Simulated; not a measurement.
# GdSF

Level of theory: DFT, r²SCAN, scalar-relativistic, collinear spin; plane waves to 500 eV with PAW datasets, 6×6×4 k-mesh, Gaussian smearing of 0.05 eV. The datasets are the program's generated set soft_2.

```
CELL_PARAMETERS angstrom
3.83505 0.00000 0.00000
0.00000 3.83505 0.00000
0.00000 0.00000 6.86123
ATOMIC_POSITIONS crystal
Gd 0.50000 0.00000 0.22863
Gd 0.00000 0.50000 0.77137
S 0.50000 0.00000 0.64662
S 0.00000 0.50000 0.35338
F 0.00000 0.00000 0.00000
F 0.50000 0.50000 0.00000
```

The chain of runs began from a cell as deposited in COD, expanded in volume.

Magnetic state: ferromagnetic, site spin moments Gd 6.92 μB.

Q: Which orbitals make up the states within about 0.6 eV of each band edge?

A: Valence edge: S 3p 83 %, Gd 5d 8 %. Conduction edge: Gd 5d 83 %, Gd 4f 11 %. Shares are among the projected shells; the gap is 1.44 eV.

Density of states (tetrahedra, averaged over 0.4 eV; states/eV per cell of 6 atoms; energy in eV from the Fermi level):

| E (eV) | DOS |
| --- | --- |
| -6.45 | 5.6 |
| -6.05 | 3.8 |
| -5.65 | 4.3 |
| -5.25 | 23.5 |
| -4.85 | 11.8 |
| -4.45 | 0.0 |
| -4.05 | 2.7 |
| -3.65 | 4.3 |
| -3.25 | 2.3 |
| -2.85 | 1.8 |
| -2.45 | 5.2 |
| -2.05 | 6.3 |
| -1.65 | 4.1 |
| -1.25 | 2.7 |
| -0.85 | 0.5 |
| -0.45 | 0.0 |
| -0.05 | 0.0 |
| 0.35 | 0.0 |
| 0.75 | 0.0 |
| 1.15 | 0.1 |
| 1.55 | 0.6 |
| 1.95 | 30.5 |
| 2.35 | 4.5 |
| 2.75 | 0.6 |
| 3.15 | 1.9 |
| 3.55 | 3.7 |
| 3.95 | 4.6 |

Formal charges Gd³⁺, S²⁻, F⁻ leave Gd³⁺ with an open 4f⁷ shell. A part-filled shell gives a gap only if something splits it: here on each such atom exchange fills one spin channel and leaves the other empty, so the half-filled shell acts almost as a closed one, and the gap is 1.44 eV.

Crossing the gap moves an electron from the anion's filled p shell to the metal's empty orbitals, as in polar semiconductors.

Hund's first rule gives Gd³⁺ with 7 f electrons 7 unpaired spins, a spin moment of 7 μB; the run has 6.92 μB on Gd (atomic spheres) and 7.08 f electrons on orthogonalised orbitals. The moment is close to the ion's, so in this run the shell is localised and nearly fully polarised.

Semilocal functionals without a U place occupied f levels too high and empty ones too low, so gaps that touch them come out too small. Scalar-relativistic only: spin–orbit splittings of the heavy atoms' levels are missing. The run wasn't fully tested for a lower electronic state. Site moments are of spin, integrated over atomic spheres.

Cost: the run behind this (6 atoms in its input, 2 SCF iterations) took 41 s (wall time) on 4 threads of Intel Xeon Platinum 8488C (Sapphire Rapids), with a peak memory of 1.3 GiB. Command: `dft run input.yaml --threads 4 --pin off --max-ram 8192MiB --backend cpu --events-out ev --progress --plain --runs-dir out`. The host was shared, and the program was a development build.
